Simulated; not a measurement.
Crystal: BaF2.

```xyz
6
Lattice="4.4554 0.0000 0.0000 -2.2277 3.8585 0.0000 0.0000 0.0000 6.2167" Properties=species:S:1:pos:R:3 pbc="T T T"
Ba    2.2277    1.2862    4.6625
Ba    0.0000    2.5723    1.5542
F     0.0000    2.5723    4.6625
F     2.2277    1.2862    1.5542
F     0.0000    0.0000    0.0000
F     0.0000    0.0000    3.1083
```

The cell comes from a database or a generator and needn't be the stable form of this composition.

Base run:

* Program: an electronic-structure code
* Functional: LDA
* Potentials or basis: all-electron LAPW, scalar-relativistic
* Cutoff: 216 eV
* Density cutoff: 865 eV
* Basis error allowed: 0.002 eV/atom
* k mesh: 7 × 7 × 5
* Occupations: fermi-dirac, width 0.05 eV
* Spin: no spin polarisation

Its results: band gap on the k mesh 5.69 eV, direct; pressure -7.7 GPa.

After a change of settings the same cell gave: band gap on the k mesh 6.77 eV, indirect (least direct gap 6.79 eV); pressure -3.2 GPa. Which change was it?
A. functional from LDA to PBEsol; basis error allowed from 0.002 eV/atom to 0.001 eV/atom
B. functional from LDA to PBEsol
C. functional from LDA to r2SCAN

C.

r2SCAN gives the wider gap, since meta-GGAs in the generalised Kohn-Sham scheme recover part of the derivative discontinuity.

Caveats: spin-orbit coupling is left out, which moves the levels of the heavy elements; the mesh misses the band edges, which the band path finds closer together (some runs).

Not every run made on this cell is shown here.

Wall-clock times with 6 atoms in the input: PBEsol single point, 16 s; LDA band structure, 17 s; PBEsol band structure, 17 s; r2SCAN band structure, 17 s. They ran on 4 threads of Arm Neoverse V2 or Intel Xeon at 2.5 GHz (Skylake/Cascade Lake). Each time covers all that its run computed. The hosts were shared with other jobs. The program was a development build.
